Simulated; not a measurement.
# VIr3 under changes of volume

One of the cells (13.848 Å³/atom); the others are scaled copies at fixed shape and fractional positions:

```
Ir V
1.0
     3.81200    0.00000    0.00000
     0.00000    3.81200    0.00000
     0.00000    0.00000    3.81200
Ir V
3 1
Direct
  0.50000 0.50000 0.00000
  0.50000 0.00000 0.50000
  0.00000 0.50000 0.50000
  0.00000 0.00000 0.00000
```

```yaml
Program: an electronic-structure code
Functional: PBE
Potentials_or_basis: built-in PAW
Cutoff: "420 eV (not typed: the program's choice for these potentials)"
k_mesh: 7 × 7 × 7
Occupations: fermi-dirac, width 0.05 eV
Spin: collinear spin, ferromagnetic start
Starting_moments: "[0.6, 0.6, 0.6, 2.0] μB"
```

| volume (Å³/atom) | energy over the lowest point (meV/atom) | pressure (GPa) |
| --- | --- | --- |
| 13.017 | 96.13 | 30.9 |
| 13.294 | 50.88 | 21.6 |
| 13.571 | 20.86 | 13.3 |
| 13.848 | ? | ? |
| 14.125 | 0.00 | -0.7 |
| 14.402 | 6.39 | -6.5 |
| 14.679 | 22.35 | -11.8 |

Question: What does the run at 13.848 Å³/atom give?

Answer: Energy over the lowest point 4.39 meV/atom; pressure 5.9 GPa.

Worked out: A Birch-Murnaghan fit of order 3 (a polynomial in V^(-2/3)) to the other rows has its minimum at 14.09 Å³/atom with B0 = V·E''(V) = 320 GPa and B' = 4.9. It gives 4.39 meV/atom at 13.848 Å³/atom, against the run's 4.39, and -dE/dV = 5.9 GPa, against 5.9.

Energies are extrapolated to zero smearing.

Caveats: the starting moments weren't kept.

Cost: 7 timed runs behind this (PBE single point; inputs of 4 atoms) took 3.4 to 4.8 s of wall time each (median 4 s), on 2 threads of Arm Neoverse V2. Launch command: `dft run input.yaml --threads 2 --pin off --max-ram 5120MiB --backend cpu --events-out ev --progress --plain --runs-dir out`. The hosts were shared, and the program was a development build.
